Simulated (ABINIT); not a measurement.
**AlAs in ABINIT: convergence with pawecutdg**

Input of the first run (pawecutdg 18); the others differ in this setting and in those tied to it:

Contents of run.abi:

```
pp_dirpath "./"
pseudos "As.LDA_PW-JTH.xml, Al.LDA_PW-JTH.xml"

acell 3*1.0
rprim
     0.0000000000     5.3486808231     5.3486808231
     5.3486808231     0.0000000000     5.3486808231
     5.3486808231     5.3486808231     0.0000000000
ntypat 2
znucl 33 13
natom 2
typat 1 2
xcart
     7.9667424151     7.9425075423     8.0182769548
    -0.0307816581     0.0168162525    -0.0784811937
chkprim 0
chksymtnons 0
tolsym 1.0e-6

ecut 408.170794 eV
pawecutdg 18.0

kptopt 1
ngkpt 7 7 7
nshiftk 1
shiftk 0.0 0.0 0.0

ixc 7

nband 13
occopt 7
tsmear 0.05 eV

nstep 100
tolvrs 1.0e-9

iomode 3
prtwf 0
prtden 0
prteig 0
prtebands 0
enunit 1
```

Potentials or basis: JTH PAW LDA v2.0.

Run with:

```console
$ abinit run.abi > log 2>&1
```

The cell isn't the ideal one: atoms moved at random, drawn with an rms of 0.05 Å.

Hardware: 1 thread of Arm Neoverse V1, with other jobs on the host.

**Question.** The values tried are 15 Ha, 18, 22.5, 27, 33, 40.5, 49.5, loosest first. From which on does the largest force stay within 0.005 eV/Å of the tightest run that finished?

**Answer.** From 22.5 on.

```tsv
pawecutdg	energy less the tightest run, at zero smearing (meV/atom)	largest force (eV/Å)	SCF cycles	CPU time (s)	peak memory (GiB)
15 Ha	refused	-	-	-	-
18	0.13	0.621	10	65	0.13
22.5	0.01	0.626	10	64	0.14
27	-0.01	0.626	10	64	0.14
33	-0.03	0.628	10	64	0.14
40.5	0.00	0.627	10	65	0.14
49.5	0.00	0.627	10	68	0.15
```

Against the tightest run, the energy stays within 1 meV/atom from 18 on. The tightest run that finished is the yardstick and may itself not be fully converged.
